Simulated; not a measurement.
Crystal: IrO2.

```
Ir O
1.0
     4.90337    0.00000    0.00000
     0.00000    4.90337    0.00000
     0.00000    0.00000    4.90337
Ir O
4 8
Direct
  0.00000 0.00000 0.00000
  0.00000 0.50000 0.50000
  0.50000 0.00000 0.50000
  0.50000 0.50000 0.00000
  0.34987 0.34987 0.34987
  0.65013 0.84987 0.15013
  0.15013 0.65013 0.84987
  0.84987 0.15013 0.65013
  0.65013 0.65013 0.65013
  0.34987 0.15013 0.84987
  0.84987 0.34987 0.15013
  0.15013 0.84987 0.34987
```

Measurements of this composition are mostly on another form, of space group No. 136.

| Item | Value |
| --- | --- |
| Program | unnamed code |
| Task | relaxation of cell and atoms |
| Functional | RPBE |
| Dispersion | D3(BJ) |
| Potentials or basis | built-in PAW |
| Cutoff | 420 eV (not typed: the program's choice for these potentials) |
| k mesh | 6 × 6 × 6 |
| Occupations | fermi-dirac, width 0.05 eV |
| Spin | no spin polarisation |

At the start: volume 9.82 Å³/atom.

Task: Where does the relaxation end?

Result: It ends after 6 steps and the volume is 9.34 Å³/atom (-4.9 %); space group Pa-3 (No. 205, to 0.05 Å).

Step by step:
| step | energy change (eV) | largest force (eV/Å) | volume (Å³) |
| --- | --- | --- | --- |
| 1 | 0.0000 | 0.0061 | 117.89 |
| 2 | -0.3033 | 0.0229 | 112.19 |
| 3 | -0.3034 | 0.0037 | 112.24 |
| 4 | -0.2816 | 0.0034 | 112.24 |
| 5 | -0.2824 | 0.0004 | 112.11 |
| 6 | -0.2820 | 0.0004 | 112.11 |

Final structure:
```
Ir O
1.0
     4.82182    0.00000    0.00000
     0.00000    4.82182    0.00000
     0.00000    0.00000    4.82182
Ir O
4 8
Direct
  0.00000 0.00000 0.00000
  0.00000 0.50000 0.50000
  0.50000 0.00000 0.50000
  0.50000 0.50000 0.00000
  0.35201 0.35201 0.35201
  0.64799 0.85201 0.14799
  0.14799 0.64799 0.85201
  0.85201 0.14799 0.64799
  0.64799 0.64799 0.64799
  0.35201 0.14799 0.85201
  0.85201 0.35201 0.14799
  0.14799 0.85201 0.35201
```

Caveat: the plane-wave basis is chosen anew once the cell has moved, so the energies of steps on either side of that aren't comparable; the pressure holds a Pulay correction of +0.8 GPa for the finite cutoff; pairwise dispersion overbinds metals, which lowers pressure and volume; the PAW data sets come from PBE, with cores solved anew for the run's functional, which leaves a small shift of forces and pressure.

Cost: a run of the RPBE+D3(BJ) cell relaxation behind this (12 atoms in its input) took 25 s of wall time on 4 threads of Arm Neoverse V1, with a peak memory of 0.58 GiB. Launch command: `dft run input.yaml --threads 4 --pin off --max-ram 11264MiB --backend cpu --events-out ev --progress --plain --runs-dir out`. The host was shared, and the program was a development build.
